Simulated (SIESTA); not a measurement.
The system is Co2As.

```
CELL_PARAMETERS angstrom
3.91560 0.00000 0.00000
-1.95780 3.39101 0.00000
0.00000 0.00000 2.76050
ATOMIC_POSITIONS crystal
As 0.00000 0.00000 0.50000
Co 0.33333 0.66667 0.50000
Co 0.66667 0.33333 0.00000
```

The cell comes from a database or a generator and needn't be the stable form of this composition.

Base run:

- Program: SIESTA 5.4.2
- Functional: PBE
- Potentials or basis: PseudoDojo 0.4 standard (PBE files)
- Basis: DZP (energy shift 0.003 Ry; two zetas on semicore shells)
- Grid cutoff: 800 Ry
- Energy shift: 0.003 Ry
- k mesh: 6 × 6 × 7
- Occupations: fermi-dirac, width 0.05 eV
- Spin: collinear spin, ferromagnetic start
- Starting moments: [0.0, 2.0, 2.0] μB
- Fixed moment: 1 μB

Its results: pressure 1.3 GPa; site moments As -0.09; Co +0.23, +0.86 μB.

**Question.** After a change of settings the same cell gave: pressure 4.3 GPa; site moments As -0.13; Co +0.85, +1.28 μB. Which change was it?
A. fixed moment from 1 μB to 4 μB
B. fixed moment from 1 μB to 5 μB
C. fixed moment from 1 μB to 3 μB
D. fixed moment from 1 μB to 2 μB

**Answer.** D.

Caveats: the moment is held away from its start; short orbitals over semicore shells can move pressures by several GPa; the basis of atomic orbitals isn't converged, which shifts pressures, moduli and gaps; the total moment is fixed, so each spin has its own Fermi level.

Time and hardware: 5 timed runs behind this (PBE single point; inputs of 3 atoms) took 2.4 to 3.9 min of wall time each (median 2.6 min), on one thread of Arm Neoverse V1. Launch command: `siesta Co2As.fdf > Co2As.out 2>&1`. The hosts were shared, so the times are rough.
